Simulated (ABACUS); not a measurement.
SnS2 (Berndtite-2T), 3 atoms in the cell. Symmetry: P-3m1, No. 164, trigonal system. The conventional cell has a = 3.639 Å, b = 3.639 Å, c = 5.868 Å, α = 90.00°, β = 90.00°, γ = 120.00°. Around Sn (site symmetry -3m) lie 6 S at 2.56 Å. Around S (site symmetry 3m) lie 3 Sn at 2.56 Å. 

```yaml
Program: ABACUS 3.10.1
Task: single point
Functional: LDA
Potentials_or_basis: PseudoDojo NC SR 0.4.1 LDA standard
Cutoff: 993 eV
Density_cutoff: 3973 eV
Basis: plane waves
k_mesh: 6 × 6 × 4
Occupations: fermi-dirac, width 0.05 eV
Spin: no spin polarisation
Radial_cutoff_of_the_potentials_pseudo_rcut: 10 bohr
SCF_threshold_on_the_density: 1e-08
Max_SCF_steps: 100
Eigensolver: dav
Mixing: broyden
Mixing_share: 0.7
Symmetry_key: 1
Bands: 23
```

Potentials or basis: PseudoDojo NC SR 0.4.1 LDA standard, plane waves.

Command:

```sh
$ OMP_NUM_THREADS=1 mpirun -np 4 abacus > log
```

Hardware: 4 MPI ranks on Intel(R) Xeon(R) Platinum 8488C (Sapphire Rapids), on a shared host.

Task: How long does it take, and how much memory?

Result: Run time: 15 s on 4 MPI ranks on Intel(R) Xeon(R) Platinum 8488C (Sapphire Rapids) (shared host), peak memory 0.48 GiB a rank. Counts: scf iterations 7, k points 24, bands 23, ranks 4.
